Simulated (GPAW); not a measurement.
SiRu in GPAW: the effect of dispersion

Crystal: SiRu.

```
Ru Si
1.0
     2.91612    0.00000    0.00000
     0.00000    2.91612    0.00000
     0.00000    0.00000    2.91612
Ru Si
1 1
Direct
  0.00000 0.00000 0.00000
  0.50000 0.50000 0.50000
```

The cell comes from a database or a generator and needn't be the stable form of this composition.

Alike in all runs:

* Program: GPAW 26.7.0
* Task: relaxation of cell and atoms
* Functional: PBEsol
* Potentials or basis: PAW data sets generated in the run's folder for this functional
* Cutoff: 600 eV
* Basis: pw
* k mesh: 9 × 9 × 9
* Occupations: fermi-dirac, width 0.05 eV
* Spin: no spin polarisation

Each run relaxes the cell or the atoms first.

| dispersion | relaxed volume (Å³/atom) |
| --- | --- |
| none | ? |
| D3 | 12.14 |
| D3(BJ) | 12.08 |
| D3(BJ)-ATM | 12.15 |
| D4 | 12.22 |

What does the run with dispersion none give?

Relaxed volume 12.40 Å³/atom.

Caveats: the real-space grid changes only in steps as the cell moves; pairwise dispersion overbinds metals, which lowers pressure and volume (some runs); the relaxation stopped at its first step, so nothing moved (some runs).

Run times: 5 timed runs behind this (inputs of 2 atoms) took 19 to 47 s of wall time each (median 43 s), on one thread of Arm Neoverse V1. Of these: PBEsol cell relaxation, 19 s; PBEsol+D4 cell relaxation, 47 s. The times give a sense of scale, and aren't a controlled comparison. The hosts were shared, so the times are rough.
